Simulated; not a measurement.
TiGe$_{2}$: enthalpy against pressure

TiGe$_{2}$, Fddd, a = 5.071 Å, b = 8.661 Å, c = 8.828 Å. The structure is a COD entry; whether it is the stable form wasn't checked. The program: PBE, PAW, 420 eV, Γ-centred 10×10×10 mesh on 6 atoms, Gaussian smearing 0.10 eV; no spin polarisation. Cell and atoms are relaxed at each pressure, and no other structure is tried, so the rows at high pressure may lie past a change of phase. y is the enthalpy over the state at zero pressure; there V0 = 16.154 Å³/atom. The pressures are the targets, met within 0.05 GPa.

| P (GPa) | y (eV/atom) |
| --- | --- |
| -2.0 | -0.2035 |
| 0.0 | 0.0000 |
| 2.0 | 0.1998 |
| 5.0 | 0.4934 |
| 10.0 | 0.9685 |
| 20.0 | ? |
| 40.0 | 3.5617 |

Problem. Fit y = c1 P + c2 P² + c3 P³ to the other rows, say what c1 and c2 mean, and predict the missing value.

Solution. Least squares on the rows shown. y = 0.10077 P − 0.00042611 P² + 3.3225×10⁻⁶ P³. Since dH/dP = V, c1 is V0: 0.10077 eV/GPa × 160.2 = 16.143 Å³ against 16.154; c2 = −V0/(2B0) gives B0 = 118 GPa, where a Birch–Murnaghan fit to the volumes of the same runs (not shown) gives 109 GPa: a cubic over this range folds the higher terms into c2. At P = 20.0 the fit asked for gives 1.8715 eV/atom. The run gave 1.8753 eV/atom, so the fit is 0.0038 eV/atom too low, 0.1 % of the span of the series, against an rms of 0.0001 eV/atom on the fitted rows. With a term in P⁴ added, a fit to the same known rows predicts 1.8773 eV/atom, a smaller miss on the other side.

Time and hardware: 7 of the runs behind this (inputs of 6 atoms) needed 50 to 95 s of wall time each (median 59 s), on one thread of AMD EPYC 9R45 (Zen 5). For example: PBE cell relaxation, 95 s. Launch command: `dft run input.yaml --threads 1 --pin off --max-ram 2560MiB --backend cpu --events-out ev --progress --plain --runs-dir out`. The hosts were shared, so the times are rough. The program was a development build.
